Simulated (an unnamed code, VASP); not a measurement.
HgSe in VASP and in the unnamed code

```
Hg Se
1.0
     0.00000    3.03900    3.03900
     3.03900    0.00000    3.03900
     3.03900    3.03900    0.00000
Hg Se
1 1
Direct
  0.00000 0.00000 0.00000
  0.75000 0.75000 0.75000
```

Alike in both runs: task relaxation of cell and atoms; functional BLYP; dispersion D3(BJ); k mesh 8 × 8 × 8; occupations fermi-dirac, width 0.05 eV; no spin polarisation.

```csv
,VASP,unnamed code
version,VASP 6.6.1,unnamed code
potentials or method,"VASP PAW PBE potentials, release 64 (Hg, Se)",unnamed-code PAW
plane-wave cutoff (eV),600,420
valence electrons in the cell,18,36
```

```tsv
	VASP	unnamed code	unnamed code less VASP
relaxed volume (Å³/atom)	30.08	29.81	-0.266
relaxed cell length with the largest relative difference (Å)	4.398	4.385	-0.0130
energy change over the relaxation (meV/atom)	-23	-17	+6.0
```

The two sets of potentials don't hold the same shells in valence.

Caveats: the PAW data sets were made with another functional, which shifts forces and pressure a little (VASP); pairwise dispersion overbinds metals, which lowers pressure and volume (VASP); the plane-wave basis is chosen anew once the cell has moved, so the energies of steps on either side of that aren't comparable (unnamed code); the PAW data sets come from PBE, with cores solved anew for the run's functional, which leaves a small shift of forces and pressure (unnamed code). The runs have no spin-orbit coupling, so splittings on Hg are missing. Zero-point motion and thermal expansion aren't in these numbers.

Time and hardware:

- unnamed code: 28 s of wall time on 2 threads of an Intel Xeon at 2.5 GHz (Skylake/Cascade Lake), started by `dft run input.yaml --threads 2 --pin off --max-ram 5632MiB --backend cpu --events-out ev --progress --plain --runs-dir out`.

Each run was timed once on a shared host, so it is rough. The unnamed code's time covers its whole relaxation, of 5 steps. The unnamed code was a development build.
